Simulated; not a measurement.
# PbO2: the effect of target pressure

Crystal: PbO2.

```
Pb O
1.0
     0.00000    2.70199    2.70199
     2.70199    0.00000    2.70199
     2.70199    2.70199    0.00000
Pb O
1 2
Cartesian
  0.0000 0.0000 0.0000
  4.0530 4.0530 4.0530
  1.3510 1.3510 1.3510
```

The cell comes from a database or a generator and needn't be the stable form of this composition.

Alike in all runs:

* Program: an electronic-structure code
* Task: relaxation of cell and atoms
* Functional: PBEsol
* Potentials or basis: all-electron LAPW, scalar-relativistic
* Basis error allowed: 0.002 eV/atom
* k mesh: 9 × 9 × 9
* Occupations: fermi-dirac, width 0.05 eV
* Spin: no spin polarisation

Each run relaxes the cell or the atoms first.

```tsv
target pressure	relaxed volume (Å³/atom)
0 GPa	12.63
5 GPa	12.25
10 GPa	11.93
20 GPa	11.39
30 GPa	?
```

Problem. What does the run with target pressure 30 GPa give?

Solution. Relaxed volume 10.97 Å³/atom.

Worked out: In Murnaghan's law V^(-B') rises as a straight line in P. The other rows fit best with B' = 4.2, V0 = 12.63 Å³/atom and B0 = 155 GPa, which gives 10.96 Å³/atom at 30 GPa, against the run's 10.97.

Caveats: the volume moved by over 15 % (some runs).

Timing: 5 timed runs behind this (PBEsol cell relaxation; inputs of 3 atoms) took 19 to 24 s of wall time each (median 20 s), on 2 threads of Arm Neoverse V2. Launch command: `dft run input.yaml --threads 2 --pin off --max-ram 8192MiB --backend cpu --events-out ev --progress --plain --runs-dir out`. The hosts were shared, so the times are rough. The program was a development build.
